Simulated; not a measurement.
OH on the (100) surface of AlN, space group P6_3mc (No. 186) (top face towards +c; held atoms: 1, 2, 3, 4, 5, 6, 7, 8, 9, 10, 11, 12), one molecule per 31.0 Å². Starting structure (open bond down, lowest atom O over a top N site; the molecule's atoms stand last):

```yaml
crystal:
  lattice:
    - [6.21883, 0.00000, 0.00000]
    - [0.00000, 4.97878, 0.00000]
    - [0.00000, 0.00000, 25.16328]
  atoms:
    - { symbol: Al, position: [0.50000, 0.99844, 0.31792] }
    - { symbol: Al, position: [0.00000, 0.99844, 0.31792] }
    - { symbol: N, position: [0.50000, 0.61656, 0.31792] }
    - { symbol: N, position: [0.00000, 0.61656, 0.31792] }
    - { symbol: Al, position: [0.75000, 0.49844, 0.35360] }
    - { symbol: Al, position: [0.25000, 0.49844, 0.35360] }
    - { symbol: N, position: [0.75000, 0.11656, 0.35360] }
    - { symbol: N, position: [0.25000, 0.11656, 0.35360] }
    - { symbol: Al, position: [0.75000, 0.99844, 0.42494] }
    - { symbol: Al, position: [0.25000, 0.99844, 0.42494] }
    - { symbol: N, position: [0.75000, 0.61656, 0.42494] }
    - { symbol: N, position: [0.25000, 0.61656, 0.42494] }
    - { symbol: Al, position: [0.00000, 0.49651, 0.45868] }
    - { symbol: Al, position: [0.50000, 0.49651, 0.45868] }
    - { symbol: N, position: [0.00000, 0.11624, 0.45957] }
    - { symbol: N, position: [0.50000, 0.11624, 0.45957] }
    - { symbol: Al, position: [0.00000, 0.00439, 0.53461] }
    - { symbol: Al, position: [0.50000, 0.00439, 0.53461] }
    - { symbol: N, position: [0.00000, 0.62268, 0.53201] }
    - { symbol: N, position: [0.50000, 0.62268, 0.53201] }
    - { symbol: Al, position: [0.25000, 0.47274, 0.55723] }
    - { symbol: Al, position: [0.75000, 0.47274, 0.55723] }
    - { symbol: N, position: [0.25000, 0.11995, 0.56574] }
    - { symbol: N, position: [0.75000, 0.11995, 0.56574] }
    - { symbol: O, position: [0.75000, 0.11995, 0.64840] }
    - { symbol: H, position: [0.75220, 0.20025, 0.68337] }
```

Computed with an electronic-structure code, DFT PBE+D3(BJ), scalar-relativistic, plane waves, PAW. Settings: cutoff 420 eV, Γ-centred mesh 3×3×1 on the computed 26-atom cell, Gaussian smearing of 0.05 eV; collinear spin. The cell repeats along c with a dipole correction in the vacuum.

E_ads is per molecule, from the clean relaxed slab and the free relaxed molecule; negative means bound; no zero-point or thermal terms, forces under 0.04 eV/Å, and the free molecule is spin-polarised where open-shell. Heights count from the highest slab atom.

Q: How strongly does it adsorb?

A: -3.46 eV.

Q: Does the molecule survive, and how close does it come to the surface?

A: It stays whole. Its lowest atom lies 1.65 Å over the highest slab atom; shortest contacts O–Al 1.73 Å.

Q: How does the dipole along +c change?

A: The dipole changes by -0.051 e·Å a cell.

Each end is the local minimum that its start leads to.

Wall times, where recorded: PBE+D3(BJ) cell relaxation (4 atoms), 12 s on 2 threads; PBE+D3(BJ) single point (3 runs, 2 to 26 atoms), 22 s to 1.7 min each on 4 threads; PBE+D3(BJ) relaxation (4 runs, 2 to 26 atoms), 71 s to 25 min each on 1 to 4 threads. They ran on Arm Neoverse V1 or Intel Xeon at 2.5 GHz (Skylake/Cascade Lake), where recorded. Launch command of the longest: `dft run input.yaml --threads 4 --pin off --max-ram 10240MiB --backend cpu --events-out ev --progress --plain --runs-dir out`. Each time covers all that its run computed. Some hosts were shared, and the program was a development build.
